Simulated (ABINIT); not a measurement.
# B2W (P6/mmm) in ABINIT: reference runs

Reference runs on B2W: the cell as given and a disturbed copy.

All numbers are computed with ABINIT 10.8.3 (patched build); they aren't measurements. Logs are shortened: lines on timing, memory, paths and dates and some standing lists are left out, and cuts for length are marked. The log counts tension as positive stress, the text compression.

### Step 1. Starting point

The structure is hexagonal, space group P6/mmm (No. 191). Conventional cell: a = 3.020 Å, b = 3.020 Å, c = 3.050 Å, α = 90.00°, β = 90.00°, γ = 120.00°. Around W (site symmetry 6/mmm) lie 12 B at 2.32 Å. Around B (site symmetry -6m2) lie 3 B at 1.74 Å.

### Step 2. Single point, PBEsol

run.abi

```
pp_dirpath "./"
pseudos "W.upf, B.upf"

acell 3*1.0 Angstrom
rprim
     3.0200000000     0.0000000000     0.0000000000
    -1.5100000000     2.6153967194     0.0000000000
     0.0000000000     0.0000000000     3.0500000000
ntypat 2
znucl 74 5
natom 3
typat 1 2 2
xred
     0.0000000000     0.0000000000     0.0000000000
     0.6666666667     0.3333333333     0.5000000000
     0.3333333333     0.6666666667     0.5000000000

ecut 1034.032677 eV

kptopt 1
ngkpt 10 10 9
nshiftk 1
shiftk 0.0 0.0 0.0

ixc -116133

nband 14
occopt 3
tsmear 0.05 eV

nstep 100
tolvrs 1.0e-10

iomode 3
prtwf 0
prtden 0
prteig 0
prtebands 0
```

Potentials or basis: PseudoDojo NC SR PBEsol v0.4.1 standard.

Command:

```console
$ abinit run.abi > log 2>&1
```

run.abo:

```text
.Version 10.8.3 of ABINIT
 Symmetries : space group P6/m m m (#191); Bravais hP (primitive hexag.)
================================================================================
 Values of the parameters that define the memory need of the present run
     intxc =       0    ionmov =       0      iscf =       7    lmnmax =       8
     lnmax =       8     mgfft =      32  mpssoang =       4    mqgrid =    3001
     natom =       3  nloc_mem =       1    nspden =       1   nspinor =       1
    nsppol =       1      nsym =      24    n1xccc =    2501    ntypat =       2
    occopt =       3   xclevel =       2
       mpw =        1841          nfft =       32768          nkpt =          70
================================================================================
================================================================================

--------------------------------------------------------------------------------
------------- Echo of variables that govern the present computation ------------
--------------------------------------------------------------------------------
 -outvars: echo values of preprocessed input variables --------
            acell      1.8897261259E+00  1.8897261259E+00  1.8897261259E+00 Bohr
              amu      1.83850000E+02  1.08110000E+01
             ecut      3.80000000E+01 Hartree
                       outvar_i_n : Printing only first  50 k-points.
              ixc     -116133
                       outvar_i_n : Printing only first  50 k-points.
         kptrlatt       10    0    0      0   10    0      0    0    9
          kptrlen      5.18729822E+01
            natom           3
            nband          14
            ngfft          32      32      32
             nkpt          70
            nstep         100
             nsym          24
           ntypat           2
                       prtocc : prtvol=0, do not print more k-points.
           occopt           3
           prtden           0
        prtebands           0
           prteig           0
            prtwf           0
            rprim      3.0200000000E+00  0.0000000000E+00  0.0000000000E+00
                      -1.5100000000E+00  2.6153967194E+00  0.0000000000E+00
                       0.0000000000E+00  0.0000000000E+00  3.0500000000E+00
          spgroup         191
           tolvrs      1.00000000E-10
           tsmear      1.83746611E-03 Hartree
            typat      1  2  2
                       outvars : Printing only first  50 k-points.
           xangst      0.0000000000E+00  0.0000000000E+00  0.0000000000E+00
                       1.5100000000E+00  8.7179890647E-01  1.5250000000E+00
                       3.9668218043E-17  1.7435978129E+00  1.5250000000E+00
            xcart      0.0000000000E+00  0.0000000000E+00  0.0000000000E+00
                       2.8534864501E+00  1.6474611701E+00  2.8818323420E+00
                       7.4962068003E-17  3.2949223402E+00  2.8818323420E+00
             xred      0.0000000000E+00  0.0000000000E+00  0.0000000000E+00
                       6.6666666667E-01  3.3333333333E-01  5.0000000000E-01
                       3.3333333333E-01  6.6666666667E-01  5.0000000000E-01
            znucl       74.00000    5.00000

================================================================================

 chkinp: Checking input parameters for consistency.

================================================================================
== DATASET  1 ==================================================================

--- !DatasetInfo
iteration_state: {dtset: 1, }
dimensions: {natom: 3, nkpt: 70, mband: 14, nsppol: 1, nspinor: 1, nspden: 1, mpw: 1841, }
cutoff_energies: {ecut:  38.0, pawecutdg:  -1.0, }
electrons: {nelect:   2.00000000E+01, charge:   0.00000000E+00, occopt:   3.00000000E+00, tsmear:   1.83746611E-03, }
meta: {optdriver: 0, ionmov: 0, optcell: 0, iscf: 7, paral_kgb: 0, }
...

 Real(R)+Recip(G) space primitive vectors, cartesian coordinates (Bohr,Bohr^-1):
 R(1)=  5.7069729  0.0000000  0.0000000  G(1)=  0.1752242  0.1011658  0.0000000
 R(2)= -2.8534865  4.9423835  0.0000000  G(2)=  0.0000000  0.2023315  0.0000000
 R(3)=  0.0000000  0.0000000  5.7636647  G(3)=  0.0000000  0.0000000  0.1735007
 Unit cell volume ucvol=  1.6257021E+02 bohr^3
 Angles (23,13,12)=  9.00000000E+01  9.00000000E+01  1.20000000E+02 degrees

 getcut: wavevector=  0.0000  0.0000  0.0000  ngfft=  32  32  32
         ecut(hartree)=     38.000   => boxcut(ratio)=   2.00076

--- Pseudopotential description ------------------------------------------------
- pspini: atom type   1  psp file is ./W.upf
12 -116133 3 -1 1396                          pspcod,pspxc,lmax,lloc,mmax
     nproj     2     2     2     2

- pspini: atom type   2  psp file is ./B.upf
12 -116133 1 -1 1534                          pspcod,pspxc,lmax,lloc,mmax
     nproj     2     2     0     0

   3.58335207E+02                                ecore*ucvol(ha*bohr**3)
--------------------------------------------------------------------------------

================================================================================

--- !BeginCycle
iteration_state: {dtset: 1, }
solver: {iscf: 7, nstep: 100, nline: 4, wfoptalg: 0, }
tolerances: {tolvrs: 1.00E-10, }
...

     iter   Etot(hartree)      deltaE(h)  residm     vres2
 ETOT  1  -81.547756801993    -8.155E+01 1.318E-01 6.427E+02
 ETOT  2  -81.573000701830    -2.524E-02 2.318E-01 6.406E+02
 ETOT  3  -81.710068440771    -1.371E-01 4.600E-02 2.263E-01
 ETOT  4  -81.710265308552    -1.969E-04 9.716E-03 4.605E-02
 ETOT  5  -81.710275251231    -9.943E-06 5.962E-03 9.768E-05
 ETOT  6  -81.710275278933    -2.770E-08 6.262E-03 2.776E-05
 ETOT  7  -81.710275284914    -5.980E-09 3.165E-03 1.609E-07
 ETOT  8  -81.710275284956    -4.290E-11 2.689E-03 5.577E-09
 ETOT  9  -81.710275284958    -1.279E-12 1.429E-03 1.306E-11

 At SCF step    9       vres2   =  1.31E-11 < tolvrs=  1.00E-10 =>converged.

 Cartesian components of stress tensor (hartree/bohr^3)
  sigma(1 1)= -8.70115756E-04  sigma(3 2)=  0.00000000E+00
  sigma(2 2)= -8.70115756E-04  sigma(3 1)=  0.00000000E+00
  sigma(3 3)= -1.36583895E-03  sigma(2 1)=  0.00000000E+00

--- !ResultsGS
iteration_state: {dtset: 1, }
comment   : Summary of ground state results
lattice_vectors:
- [  5.7069729,   0.0000000,   0.0000000, ]
- [ -2.8534865,   4.9423835,   0.0000000, ]
- [  0.0000000,   0.0000000,   5.7636647, ]
lattice_lengths: [   5.70697,    5.70697,    5.76366, ]
lattice_angles: [ 90.000,  90.000, 120.000, ] # degrees, (23, 13, 12)
lattice_volume:   1.6257021E+02
convergence: {deltae: -1.279E-12, res2:  1.306E-11, residm:  1.429E-03, diffor: null, }
etotal    :  -8.17102753E+01
entropy   :   0.00000000E+00
fermie    :   7.24904404E-01
cartesian_stress_tensor: # hartree/bohr^3
- [ -8.70115756E-04,   0.00000000E+00,   0.00000000E+00, ]
- [  0.00000000E+00,  -8.70115756E-04,   0.00000000E+00, ]
- [  0.00000000E+00,   0.00000000E+00,  -1.36583895E-03, ]
pressure_GPa:   3.0461E+01
xred      :
- [  0.0000E+00,   0.0000E+00,   0.0000E+00,  W]
- [  6.6667E-01,   3.3333E-01,   5.0000E-01,  B]
- [  3.3333E-01,   6.6667E-01,   5.0000E-01,  B]
cartesian_forces: # hartree/bohr
- [ -0.00000000E+00,  -0.00000000E+00,  -0.00000000E+00, ]
- [ -1.17954179E-29,  -2.04302632E-29,  -0.00000000E+00, ]
- [  1.17954179E-29,   2.04302632E-29,  -0.00000000E+00, ]
force_length_stats: {min:   0.00000000E+00, max:   2.35908359E-29, mean:   1.57272239E-29, }
...

 Integrated electronic density in atomic spheres:
 ------------------------------------------------
 Atom  Sphere_radius  Integrated_density
    1        2.00000         10.32186767
    2        2.00000          3.05330275
    3        2.00000          3.05330275
================================================================================

 ----iterations are completed or convergence reached----

 Mean square residual over all n,k,spin=   69.747E-07; max=  14.290E-04
 reduced coordinates (array xred) for    3 atoms
       0.000000000000      0.000000000000      0.000000000000
       0.666666666667      0.333333333333      0.500000000000
       0.333333333333      0.666666666667      0.500000000000
 rms dE/dt=  4.4877E-29; max dE/dt=  6.7316E-29; dE/dt below (all hartree)
    1       0.000000000000      0.000000000000      0.000000000000
    2       0.000000000000      0.000000000000      0.000000000000
    3      -0.000000000000     -0.000000000000      0.000000000000

 cartesian coordinates (angstrom) at end:
    1      0.00000000000000     0.00000000000000     0.00000000000000
    2      1.51000000000000     0.87179890646667     1.52500000000000
    3      0.00000000000000     1.74359781293333     1.52500000000000

 cartesian forces (hartree/bohr) at end:
    1     -0.00000000000000    -0.00000000000000    -0.00000000000000
    2     -0.00000000000000    -0.00000000000000    -0.00000000000000
    3      0.00000000000000     0.00000000000000    -0.00000000000000
 frms,max,avg= 1.1120827E-29 2.0430263E-29   0.000E+00  0.000E+00  0.000E+00 h/b

 cartesian forces (eV/Angstrom) at end:
    1     -0.00000000000000    -0.00000000000000    -0.00000000000000
    2     -0.00000000000000    -0.00000000000000    -0.00000000000000
    3      0.00000000000000     0.00000000000000    -0.00000000000000
 frms,max,avg= 5.7185590E-28 1.0505664E-27   0.000E+00  0.000E+00  0.000E+00 e/A
 length scales=  1.889726125908  1.889726125908  1.889726125908 bohr
              =  1.000000000000  1.000000000000  1.000000000000 angstroms
 Fermi (or HOMO) energy (hartree) =   0.72490   Average Vxc (hartree)=  -0.53133
 Eigenvalues (hartree) for nkpt=  70  k points:
 kpt#   1, nband= 14, wtk=  0.00111, kpt=  0.0000  0.0000  0.0000 (reduced coord)
  -2.03635   -0.72582   -0.71610   -0.71610    0.10819    0.49355    0.49355    0.49637
   0.58762    0.73875    0.73875    0.84886    0.84901    0.85314
      occupation numbers for kpt#   1
   2.00000    2.00000    2.00000    2.00000    2.00000    2.00000    2.00000    2.00000
   2.00000    0.00107    0.00107    0.00000    0.00000    0.00000
 prteigrs : prtvol=0 or 1, do not print more k-points.

--- !EnergyTerms
iteration_state     : {dtset: 1, }
comment             : Components of total free energy in Hartree
kinetic             :  2.50763923772706E+01
hartree             :  8.89081028097807E+00
xc                  : -1.91593894204542E+01
Ewald energy        : -6.75712850158626E+01
psp_core            :  2.20418742933930E+00
local_psp           : -4.38297277172520E+01
non_local_psp       :  1.26790851573629E+01
internal            : -8.17099269086179E+01
'-kT*entropy'       : -3.48376339880056E-04
total_energy        : -8.17102752849578E+01
total_energy_eV     : -2.22344986104442E+03
band_energy         : -2.91709772196114E+00
...

 Cartesian components of stress tensor (hartree/bohr^3)
  sigma(1 1)= -8.70115756E-04  sigma(3 2)=  0.00000000E+00
  sigma(2 2)= -8.70115756E-04  sigma(3 1)=  0.00000000E+00
  sigma(3 3)= -1.36583895E-03  sigma(2 1)=  0.00000000E+00

-Cartesian components of stress tensor (GPa)         [Pressure=  3.0461E+01 GPa]
- sigma(1 1)= -2.55996894E+01  sigma(3 2)=  0.00000000E+00
- sigma(2 2)= -2.55996894E+01  sigma(3 1)=  0.00000000E+00
- sigma(3 3)= -4.01843691E+01  sigma(2 1)=  0.00000000E+00

== END DATASET(S) ==============================================================
================================================================================

 -outvars: echo values of variables after computation  --------
            acell      1.8897261259E+00  1.8897261259E+00  1.8897261259E+00 Bohr
           etotal     -8.1710275285E+01
            fcart     -0.0000000000E+00 -0.0000000000E+00 -0.0000000000E+00
                      -1.1795417948E-29 -2.0430263183E-29 -0.0000000000E+00
                       1.1795417948E-29  2.0430263183E-29 -0.0000000000E+00
            rprim      3.0200000000E+00  0.0000000000E+00  0.0000000000E+00
                      -1.5100000000E+00  2.6153967194E+00  0.0000000000E+00
                       0.0000000000E+00  0.0000000000E+00  3.0500000000E+00
           strten     -8.7011575604E-04 -8.7011575576E-04 -1.3658389458E-03
                       0.0000000000E+00  0.0000000000E+00  0.0000000000E+00
           xangst      0.0000000000E+00  0.0000000000E+00  0.0000000000E+00
                       1.5100000000E+00  8.7179890647E-01  1.5250000000E+00
                       3.9668218043E-17  1.7435978129E+00  1.5250000000E+00
             xred      0.0000000000E+00  0.0000000000E+00  0.0000000000E+00
                       6.6666666667E-01  3.3333333333E-01  5.0000000000E-01
                       3.3333333333E-01  6.6666666667E-01  5.0000000000E-01
 Calculation completed.
```

Wall time 44 s (1 thread of Arm Neoverse V2, shared host); peak memory 0.08 GiB.

What came out:

```yaml
Free_energy: -2223.4499 eV
Pressure: 30.5 GPa
Band_gap_on_the_k_mesh: none (metal or under the smearing width)
Valence_electrons_inside_the_program's_atomic_spheres: W 10.32; B 3.05
```

Stress tensor (GPa, compression positive):
```
25.60  0.00  0.00
 0.00 25.60  0.00
 0.00  0.00 40.18
```

Levels at points of the mesh, in eV from the Fermi level:
| k point | band 8 | band 9 | band 10 | band 11 | band 12 | band 13 |
| --- | --- | --- | --- | --- | --- | --- |
| (0.00, 0.00, 0.00) | -6.22 | -3.74 | 0.38 | 0.38 | 3.37 | 3.38 |
| (0.50, 0.00, 0.00) | -6.43 | -5.52 | -0.64 | 1.44 | 1.51 | 2.31 |

Caveat: the pressure on the cell as given is tens of GPa.

### Step 3. Single point, PBEsol (atoms moved at random, drawn with an rms of 0.05 Å)

run.abi

```
# Pseudopotentials
pp_dirpath "./"
pseudos "W.upf, B.upf"

# Structure
acell 5.7069728964 5.7069728963 5.7636646801
rprim
     1.0000000000     0.0000000000     0.0000000000
    -0.5000000000     0.8660254038     0.0000000000
     0.0000000000     0.0000000000     1.0000000000
ntypat 2
znucl 74 5
natom 3
typat 1 2 2
xred
     0.0007670000     0.0027510000    -0.0058450000
     0.6580180000     0.3290380000     0.5056520000
     0.3390090000     0.6848280000     0.4948810000
chkprim 0
chksymtnons 0
tolsym 1.0e-6

# Plane-wave basis
ecut 38.0

# k points
kptopt 1
ngkpt 10 10 9
nshiftk 1
shiftk 0.0 0.0 0.0

# Exchange and correlation
ixc -116133

# Bands and occupations
nband 14
occopt 3
tsmear 0.05 eV

# SCF cycle
nstep 100
tolvrs 1.0e-10

# Output
iomode 3
prtwf 0
prtden 0
prteig 0
prtebands 0
```

Potentials or basis: PseudoDojo NC SR PBEsol v0.4.1 standard.

Command:

```console
$ abinit run.abi > log 2>&1
```

Run time: 5.1 min. Hardware: 1 thread of Arm Neoverse V2, shared host; peak memory 0.24 GiB.

It converged, with:

| Property | Result |
| --- | --- |
| Free energy | -2223.4119 eV |
| Pressure | 31.1 GPa |
| Largest force | 1.065 eV/Å |
| Band gap on the k mesh | none (metal or under the smearing width) |
| Valence electrons inside the program's atomic spheres | W 10.33; B 3.05, 3.04 |

Forces on the atoms (eV/Å):
```
W   -0.098  0.039  0.374
B    0.177  0.966 -0.413
B   -0.078 -1.005  0.039
```

Stress tensor (GPa, compression positive):
```
26.22  0.06 -0.17
 0.06 26.36 -0.12
-0.17 -0.12 40.67
```

Levels at points of the mesh, in eV from the Fermi level:
| k point | band 8 | band 9 | band 10 | band 11 | band 12 | band 13 |
| --- | --- | --- | --- | --- | --- | --- |
| (0.00, 0.00, 0.00) | -6.08 | -3.72 | 0.31 | 0.43 | 2.94 | 3.14 |
| (0.50, 0.00, 0.00) | -6.43 | -5.58 | -0.61 | 1.46 | 1.75 | 2.32 |
| (0.00, 0.50, 0.00) | -6.23 | -5.35 | -0.69 | 1.14 | 1.41 | 2.30 |
| (0.50, 0.50, 0.00) | -6.40 | -5.55 | -0.62 | 1.45 | 1.65 | 2.32 |

The run has no spin-orbit coupling, so splittings on W are missing.
